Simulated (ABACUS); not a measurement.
An input for ABACUS 3.10.1 (ZnAg):

INPUT

```
INPUT_PARAMETERS
suffix              ZnAg
calculation         scf
basis_type          lcao
pseudo_dir          ./
orbital_dir         ./
symmetry            1
dft_functional      pbe
ecutwfc             100
pseudo_rcut         10
nspin               1
nbands              20
ks_solver           genelpa
smearing_method     fd
smearing_sigma      0.00367493
scf_thr             1e-07
scf_nmax            100
mixing_type         broyden
mixing_beta         0.7
cal_force           1
cal_stress          1
out_mul             1
```

Contents of STRU:

```
ATOMIC_SPECIES
Ag 107.8682 Ag.upf
Zn 65.3800 Zn.upf

NUMERICAL_ORBITAL
Ag_confined-atom_7au_2s1p1d.orb
Zn_confined-atom_7au_2s1p1d.orb

LATTICE_CONSTANT
1.8897261246

LATTICE_VECTORS
3.0915737591 0.0000000000 0.0000000000
0.0000000000 3.0915737591 0.0000000000
0.0000000000 0.0000000000 3.0915737591

ATOMIC_POSITIONS
Direct

Ag
0.0
1
0.0000000000 0.0000000000 0.0000000000 1 1 1

Zn
0.0
1
0.5000000000 0.5000000000 0.5000000000 1 1 1
```

Contents of KPT:

```
K_POINTS
0
Gamma
8 8 8 0 0 0
```

Potentials or basis: PseudoDojo NC SR 0.4.1 PBE standard, SZ LCAO (the cutoffs set its grid).

Run with:

```console
$ OMP_NUM_THREADS=1 mpirun -np 4 abacus > log
```

Problem. Does this run start?

Solution. The run stopped without a result. It printed:

running log:

```text
ABACUS v3.10.1

               Atomic-orbital Based Ab-initio Computation at UStc

 ------------------------------------------------------------------------------------

 READING GENERAL INFORMATION
                           global_out_dir = OUT.ZnAg/
                           global_in_card = INPUT
                               pseudo_dir = ./
[... 81 lines left out ...]
            AUTOSET number of electrons:  = 39
                           occupied bands = 20
 !!!!!!!!!!!!!!!!!!!!!!!!!!!!!!!!!!!!!!!!!!!!!!!!!!!!!!!!!
                         NOTICE
 !!!!!!!!!!!!!!!!!!!!!!!!!!!!!!!!!!!!!!!!!!!!!!!!!!!!!!!!!

 for smearing, num. of bands > num. of occupied bands
 CHECK IN FILE : OUT.ZnAg/warning.log

 !!!!!!!!!!!!!!!!!!!!!!!!!!!!!!!!!!!!!!!!!!!!!!!!!!!!!!!!!
                         NOTICE
 !!!!!!!!!!!!!!!!!!!!!!!!!!!!!!!!!!!!!!!!!!!!!!!!!!!!!!!!!
 Check in file : OUT.ZnAg/warning.log
```

On the terminal:

```text
ABACUS v3.10.1,Local thread limit: 96

               Atomic-orbital Based Ab-initio Computation at UStc

 !!!!!!!!!!!!!!!!!!!!!!!!!!!!!!!!!!!!!!!!!!!!!!!!!!!!!!!!!
                         NOTICE
 !!!!!!!!!!!!!!!!!!!!!!!!!!!!!!!!!!!!!!!!!!!!!!!!!!!!!!!!!

 for smearing, num. of bands > num. of occupied bands
 CHECK IN FILE : OUT.ZnAg/warning.log

 !!!!!!!!!!!!!!!!!!!!!!!!!!!!!!!!!!!!!!!!!!!!!!!!!!!!!!!!!
                         NOTICE
 !!!!!!!!!!!!!!!!!!!!!!!!!!!!!!!!!!!!!!!!!!!!!!!!!!!!!!!!!
```

Timing: the PBE equation of state behind this (2 atoms in its input) lasted 0.2 s of wall time on 4 MPI ranks of AMD EPYC 7B13 (Zen 3). The host was shared with other jobs, which can slow a run.
